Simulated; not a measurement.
Debugging an SCF with error handling of HfIr3, space group Pm-3m (unnamed code's Python interface).

The cells in order, each with its output:

In [1]:
```python
import dft as az
from ase import Atoms
```

In [2]:
```python
atoms = Atoms(
    ['Hf', 'Ir', 'Ir', 'Ir'],
    scaled_positions=[
        [0.0, 0.0, 0.0],
        [0.0, 0.5, 0.5],
        [0.5, 0.0, 0.5],
        [0.5, 0.5, 0.0],
    ],
    cell=[
        [3.926, 0.0, 0.0],
        [0.0, 3.926, 0.0],
        [0.0, 0.0, 3.926],
    ],
    pbc=True,
)
hfir3 = az.Crystal.from_ase(atoms)
```

In [3]:
```python
[site.symbol for site in hfir3.resolved().sites]
```
Out [3]:
```text
['Hf', 'Ir', 'Ir', 'Ir']
```

In [4]:
```python
calc = (
    hfir3.calculation()
    .kpoints(4, 4, 4, spacing=0.3)
    .occupations('Fermi-Dirac', width=0.05)
    .functional('r2SCAN')
    .basis(45 * az.Ry)
)
```
```text
Traceback (most recent call last):
  File "<cell 4>", line 3, in <module>
    .kpoints(4, 4, 4, spacing=0.3)
     ~~~~~~~^^^^^^^^^^^^^^^^^^^^^^
  ...
dft.errors.InputError: .kpoints(mesh=…, spacing=…): a call gives one of these, and each replaces what the others stated  [kpoints.mp_grid]
```

Why does it end like this?

The fault: mesh divisions and a spacing exclude each other. The change:

```diff
--- before
+++ after
@@
     hfir3.calculation()
-    .kpoints(4, 4, 4, spacing=0.3)
+    .kpoints(7)
     .occupations('Fermi-Dirac', width=0.05)
```

Notebook, run cell by cell (the value of a cell's last expression is shown):

(earlier cells as before)

In [4]:
```python
calc = (
    hfir3.calculation()
    .kpoints(7)
    .occupations('Fermi-Dirac', width=0.05)
    .functional('r2SCAN')
    .basis(45 * az.Ry)
)
```

In [5]:
```python
token = az.CancelToken()


def watch(event):
    if event['event'] == 'scf_iter':
        row = event['data']
        print(f'iteration {row["iter"]:2d}  Harris-Foulkes {row["harris_foulkes_ev"]:.5f} eV  residual {row["dr2_ev"]:.2e} eV')
        if row['dr2_ev'] < 1e-3:
            token.cancel()
```

In [6]:
```python
try:
    calc.session().plan().execute(on_event=watch, cancel=token)
    print('finished before the stop was seen')
except az.CancelledError:
    print('stopped by the token')
```
```text
iteration  1  Harris-Foulkes -51582.55860 eV  residual 1.18e-01 eV
iteration  2  Harris-Foulkes -51582.63265 eV  residual 3.19e-02 eV
iteration  3  Harris-Foulkes -51582.63214 eV  residual 2.19e-03 eV
iteration  4  Harris-Foulkes -51582.63231 eV  residual 4.65e-04 eV
stopped by the token
```

Absolute energies stand on the zero of these potentials, so only differences at equal settings mean something. A total without «per atom» is that of the cell as typed. The run is spin-unpolarised. Spin-orbit coupling, which matters for elements this heavy, is left out. The structure is a deposited one; some such entries were measured under pressure or heat, so a shift against it needn't be the functional's error alone. It ran for 3 s on 1 thread of Intel(R) Xeon(R) Platinum 8488C (Sapphire Rapids), on a shared host, peak memory 0.57 GiB.
